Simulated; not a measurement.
# ZrB under pressure: fit and missing row

ZrB, Fm-3m, a = 4.862 Å. The structure is a COD entry; whether it is the stable form wasn't checked. The program: PBEsol, PAW, 420 eV, Γ-centred 14×14×14 mesh on 2 atoms, Gaussian smearing 0.10 eV; no spin polarisation. Cell and atoms are relaxed at each pressure, and no other structure is tried, so the rows at high pressure may lie past a change of phase.

| V (Å³/atom) | P (GPa) |
| --- | --- |
| ? | 40.00 |
| 13.031 | 20.00 |
| 13.623 | 10.00 |
| 13.967 | 5.06 |
| 14.199 | 2.05 |
| 14.368 | 0.00 |
| 14.545 | -2.02 |

Take V0 = 14.368 Å³/atom, fit the third-order Birch–Murnaghan form to the other rows, and predict the missing volume.

With the Eulerian strain f = ½[(V0/V)^(2/3) − 1] and y = P/[3f(1 + 2f)^(5/2)], the form is the line y = B0 + 1.5 B0 (B0′ − 4) f. Rows (f, y): 0.03364, 168.4; 0.01807, 168.8; 0.00952, 169.0; 0.00396, 169.2; -0.00406, 169.3. Means f = 0.01223, y = 168.94; Σ(Δf)² = 0.0008336, ΣΔfΔy = -0.02056; the slope is their ratio. y = 169.2 − 24.66 f GPa, so B0 = 169.2 GPa and B0′ = 4 + 2 × (-24.66)/(3 × 169.2) = 3.90. P = 40.00 GPa is met at f = 0.05991 (y = 167.72), so V = V0 (1 + 2f)^(−3/2) = 12.125 Å³/atom. The run gave 12.121 Å³/atom, so the fit is 0.004 Å³/atom too high, a small miss on the scale of the series. The form still works here, 91 % of the fitted range beyond its end.

The mesh isn't the same in all rows (14×14×14, 16×16×16).

Time and hardware: 7 of the runs behind this (inputs of 2 atoms) took 2.4 to 5.7 s of wall time each (median 4.4 s), on 1 to 4 threads of AMD EPYC 7R43 (Zen 3) or Intel Xeon 6975P-C (Granite Rapids). Among them: PBEsol cell relaxation, 2.6 s on 4 threads. The hosts were shared, so the times are rough. The program was a development build.
